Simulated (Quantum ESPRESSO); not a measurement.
MgAu:

```xyz
2
Lattice="3.2590 0.0000 0.0000 0.0000 3.2590 0.0000 0.0000 0.0000 3.2590" Properties=species:S:1:pos:R:3 pbc="T T T"
Au    0.0000    0.0000    0.0000
Mg    1.6295    1.6295    1.6295
```

| Property | Result |
| --- | --- |
| Program | Quantum ESPRESSO 7.5 |
| Task | single point |
| Functional | PBE |
| Potentials or basis | SSSP 1.3 efficiency PBE |
| Cutoff | 816 eV |
| Density cutoff | 5987 eV |
| k mesh | 8 × 8 × 8 |
| Occupations | fermi-dirac, width 0.05 eV |
| Spin | no spin polarisation |

On this cell: pressure 3.7 GPa; largest force zero by symmetry; band gap on the k mesh none (metal or under the smearing width).

The same run follows on a disturbed copy (atoms moved at random, drawn with an rms of 0.05 Å):

```
Au Mg
1.0
     3.25900    0.00000    0.00000
     0.00000    3.25900    0.00000
     0.00000    0.00000    3.25900
Au Mg
1 1
Cartesian
  0.0715 0.0722 -0.0322
  1.6048 1.6804 1.6300
```

Question: What changes?

Answer: The energy (extrapolated to zero smearing) moves by +9.3 meV/atom; pressure 4.1 GPa; largest force 0.360 eV/Å; band gap on the k mesh none (metal or under the smearing width).

Forces on the atoms (eV/Å):
```
Au  -0.333 -0.076  0.116
Mg   0.333  0.076 -0.116
```

Stress tensor (GPa, compression positive):
```
 3.91  0.13 -0.21
 0.13  4.17 -0.05
-0.21 -0.05  4.15
```

Cost: of two timed runs behind this (PBE single point; inputs of 2 atoms), the shorter took 14 s of wall time and the longer 82 s, on one thread of Arm Neoverse V1. Launch command of the longer: `OMP_NUM_THREADS=1 pw.x -in pw.in > pw.out`. The hosts were shared, so the times are rough.
